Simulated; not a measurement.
Simulated. Plane-wave DFT: an element X is put into a periodic supercell of the crystal below and the atoms relax. X is one of the candidates, and is told by the neutral defect's formation energy over the elements (uncorrected), its moments where the run had spin, and its relaxed neighbours, eight at most.

```
cell
1.0
     0.0000    2.7526    2.7526
     2.7526    0.0000    2.7526
     2.7526    2.7526    0.0000
Ga P
1 1
Direct
  0.0000 0.0000 0.0000
  0.2500 0.2500 0.2500
```

| quantity | value |
| --- | --- |
| host atoms in supercell | 32 |
| functional | PBE |
| wave cutoff | 420 eV |
| k mesh | 2, 2, 2 |
| k shift | 0.5, 0.5, 0.5 mesh steps |
| gaussian smearing | 0.02 eV |
| start displacement | 0 angstrom |
| electrons started on | no chosen atoms |
| candidate elements | Ca, Sr, La, Eu, Gd, Lu |
| found formation energy | -0.252 eV |
| found largest move from host sites | 0.212 angstrom |

```csv
supercell vector,supercell times a (host cell vectors),supercell times b (host cell vectors),supercell times c (host cell vectors)
A,3,-1,-1
B,-1,3,-1
C,-1,-1,3
```

```csv
change element,change kind,change place a (host cell vectors),change place b (host cell vectors),change place c (host cell vectors)
X,on Ga,1,1,-1
```

```json
{"found neighbour element": "P", "found neighbour distance (angstrom)": "2.596"}
{"found neighbour element": "P", "found neighbour distance (angstrom)": "2.596"}
{"found neighbour element": "P", "found neighbour distance (angstrom)": "2.596"}
{"found neighbour element": "P", "found neighbour distance (angstrom)": "2.596"}
```

Problem. Which element is X?

Solution. Lu.

Caveats: the atoms kept the symmetry of the start, so a distorted state could lie lower; the supercell is small.

Cost: 4 timed runs behind this (inputs of 2 to 32 atoms) took 0.79 to 19 s of wall time each, on 8 threads of Arm Neoverse V2. Among them: PBE cell relaxation (2 atoms), 1.2 s; PBE single point (32 atoms), 3.7 s; PBE relaxation (32 atoms), 19 s. Launch command: `dft run input.yaml --threads 8 --pin off --max-ram 16384MiB --backend cpu --events-out ev --progress --plain --runs-dir out`. The times give a sense of scale, and aren't a controlled comparison. The machines were shared, and the program was a development build.
